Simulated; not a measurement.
# AlN with Eu replacing Al — gradients and hyperfine constants around a point defect

Defect: Eu replacing Al, cell charge -1, 48 atoms; a supercell of AlN (wurtzite type, P6_3mc) built from a structure deposited in the COD, with the ions relaxed around the defect (PBE).

```
Eu Al N
1.0
     9.33900    0.00000    0.00000
    -3.11300    5.39187    0.00000
     0.00000    0.00000    9.96200
Eu Al N
1 23 24
Cartesian
  -0.0688 1.7783 0.0714
  0.0047 1.8012 4.8896
  -1.5136 4.5178 -0.0405
  -1.5608 4.4889 4.9990
  3.1110 1.7708 -0.0128
  3.1395 1.8026 4.9860
  1.5750 4.5414 -0.0310
  1.5897 4.5225 4.9867
  6.2075 1.7931 -0.0219
  6.2068 1.8153 4.9795
  4.6297 4.4537 -0.0284
  4.6692 4.4597 4.9783
  1.5909 0.8872 2.5804
  1.5753 0.8922 7.4110
  0.0160 3.6339 2.5770
  0.0130 3.6256 7.4096
  4.6793 0.9081 2.4691
  4.6741 0.9121 7.4934
  3.1117 3.5904 2.4687
  3.1200 3.5908 7.4821
  7.7569 0.8784 2.5852
  7.7429 0.8735 7.3842
  6.2441 3.6043 2.4568
  6.2307 3.5949 7.4730
  0.0037 1.8000 2.3666
  -0.0077 1.7986 6.8522
  -1.5312 4.5056 1.8988
  -1.5797 4.4788 6.8523
  3.1107 1.7919 1.9044
  3.1377 1.8111 6.8574
  1.5617 4.5009 1.8942
  1.6009 4.5213 6.8622
  6.2471 1.7984 1.8961
  6.1971 1.8230 6.8474
  4.6723 4.4988 1.8924
  4.6762 4.4498 6.8484
  1.6079 0.8790 4.4626
  1.7368 0.8160 9.2409
  0.0196 3.6546 4.4630
  0.0461 3.8304 9.2369
  4.6798 0.9120 4.3614
  4.6709 0.9485 9.3848
  3.1128 3.5873 4.3638
  3.0886 3.5470 9.3798
  7.7337 0.8659 4.4681
  7.4907 0.7163 9.1998
  6.2360 3.6003 4.3532
  6.2373 3.6024 9.3788
```

Sites (sets of like atoms) are named by element and the number of their first atom in this list.

The defect sits at fractional position (0.1026, 0.3298, 0.0072).

All values are calculated (DFT, PBE, plane waves and PAW, scalar-relativistic, collinear spin, 420 eV cutoff, Γ-centred 3×4×2 k-points, Fermi–Dirac smearing 0.01 eV, cell charge -1), not measured. Start moments as typed (μB): 7 on each Eu, none on the rest.

V_zz is the principal component of the electric field gradient with the largest magnitude, η = (V_xx − V_yy)/V_zz and C_Q = eQV_zz/h.

Moments used: Q(153Eu) = 2412 mb; Q(14N) = 20.44 mb; Q(27Al) = 146.6 mb.

A_iso = (2μ₀/3) g_e μB g_N μN ρ_s(0)/(2S h), the Fermi-contact part, from the all-electron spin density at the nucleus; none is given for heavy atoms that carry spin.

The last gradient column comes from a run on the pure host: its own cell of 4 atoms at the same lattice, PBE, 12×12×7 k-points, ions relaxed with PBE. Small differences can come from the two k-meshes. Its pressure is 4 GPa.

**Question.** What gradients do the nuclei at and around the defect feel?

**Answer.** The cell carries 7 unpaired electrons (S = 7/2).

```
site  atoms alike  distance (Å)  V_zz (10²¹ V/m²)     η  C_Q (MHz)  V_zz (η) in the pure host  m (μB)  A_iso (MHz)
  Eu            1          0.00              8.08  0.53        471             Al 0.48 (0.00)    6.30            –
 N38            1          2.19             -3.22  0.22      -1.59              -0.017 (0.00)   -0.02   -0.5 (14N)
 N40            1          2.20             -3.33  0.09      -1.64              -0.017 (0.00)   -0.02   -0.5 (14N)
 N46            1          2.23             -3.04  0.05      -1.50              -0.017 (0.00)   -0.02   -0.3 (14N)
 N25            1          2.30             -2.76  0.04      -1.36              -0.017 (0.00)   -0.02   -0.3 (14N)
 Al9            1          3.06              1.70  0.24       6.03                0.48 (0.00)    0.00   1.1 (27Al)
Al21            1          3.07             -1.03  0.26      -3.65                0.48 (0.00)    0.00   1.0 (27Al)
 Al3            1          3.10              2.18  0.19       7.72                0.48 (0.00)    0.00   0.8 (27Al)
Al11            1          3.12              1.55  0.66       5.50                0.48 (0.00)    0.00   1.7 (27Al)
Al15            1          3.12             -1.14  0.09      -4.04                0.48 (0.00)    0.00   1.6 (27Al)
Al13            1          3.14             -1.16  0.10      -4.10                0.48 (0.00)    0.00   1.6 (27Al)
 Al5            1          3.18              1.65  0.46       5.83                0.48 (0.00)    0.00   0.1 (27Al)
 Al6            1          5.87              0.27  0.82      0.972                0.48 (0.00)    0.00   0.1 (27Al)
 N41            1          6.34              0.24  0.99      0.119              -0.017 (0.00)    0.00    0.1 (14N)
```

The nearest sites are listed, then the nearest (where missing) and the farthest of each element: 14 of 48 sites, with |V_zz| up to 1.63 on the others.

Against the pure host, among the host's own atoms, the gradient tensor moves most on N40 at 2.20 Å, by 3.33 along its most changed direction (V_zz from -0.017 to -3.33); on N41, the farthest listed (6.34 Å), it moves by 0.25. On Al21, Al15, Al13 and Al6 the largest value lies along another axis than in the host, so the two V_zz can't be compared directly.

The impurity has 4 N at 2.19–2.30 Å; also 1 N at 3.18 Å.

The defect repeats with the cell of 48 atoms, so it feels its images. Al3, Al6 and N41 lie about as near to a second image as to the first, so V_zz and η there (zeros too) aren't those beside a lone defect. The centre was started off its lattice site, so that it could distort. A uniform background compensates the cell's charge. Without spin–orbit coupling the gradients at and beside Eu can be off by some per cent, at some sites by more. With a gap of 0.5 eV on this mesh, small gradients can still move by 0.1 × 10²¹ V/m² or more as the k-mesh gets denser. The cell keeps the host's lattice, and with the defect in it the PBE pressure is 8 GPa (in a charged cell this depends on the convention for the mean potential). Where η is near 1 the sign of V_zz means little. Semilocal functionals spread defect spins too far and underestimate core polarisation. Measured constants also hold orbital terms, which on transition-metal ions can be as large as the contact part and opposite in sign. On Eu A_iso is a small difference of large parts, and can be wrong severalfold and even in sign.

Timing: of two timed runs behind this (inputs of 4 to 48 atoms), the shorter took 25 s of wall time and the longer 3.9 min, on 1 to 4 threads of AMD EPYC 9R45 (Zen 5) or Arm Neoverse N1. Launch command of the longer: `dft run input.yaml --threads 4 --pin off --max-ram 10240MiB --backend cpu --events-out ev --progress --plain --runs-dir out`. The machines were shared, and the program was a development build.
